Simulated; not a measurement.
A crystal relaxed with r2SCAN in a PAW code has space group Cc (No. 9) and a = 6.723 Å, b = 11.815 Å, c = 6.693 Å, β = 108.6°.

```
atom  site       x       y       z
  Xx    4a  0.0314  0.2485  0.5047
  Xx    4a  0.4995  0.0850  0.5012
  Se    4a  0.6618  0.0783  0.8863
  Se    4a  0.1333  0.0849  0.3643
  Se    4a  0.6442  0.2568  0.3911
```

With r2SCAN the gap is 1.62 eV and direct, at Γ. The HSE06 gap is direct at Γ: 2.11 eV. Meshes: r2SCAN 4×4×4, HSE06 4×4×2.

**Question.** Which element is Xx?
A. Al
B. In
C. Ga
D. Tl

**Answer.** C. Xx is Ga: a 10-atom cell of Ga2Se3 (Cc) from a materials database. Ga is surrounded by 4 Se at 2.35–2.47 Å; Ga is surrounded by 4 Se at 2.34–2.46 Å; Se is surrounded by 3 Ga at 2.46 Å; Se is surrounded by 2 Ga at 2.34–2.35 Å; Se is surrounded by 3 Ga at 2.45–2.47 Å.

(Simulation; spin polarisation is off.)

The runs are scalar-relativistic, without spin-orbit coupling.

The meshes of the hybrids are coarse, so their gaps aren't converged to the digits shown.

Time and hardware: 7 timed runs behind this (inputs of 10 atoms) took 29 s to 3.4 min of wall time each (median 1.9 min), on 2 threads of AMD EPYC 7R13 (Zen 3), plus one NVIDIA H100 GPU for 2 of the runs. The hosts were shared, so the times are rough. The program was a development build.
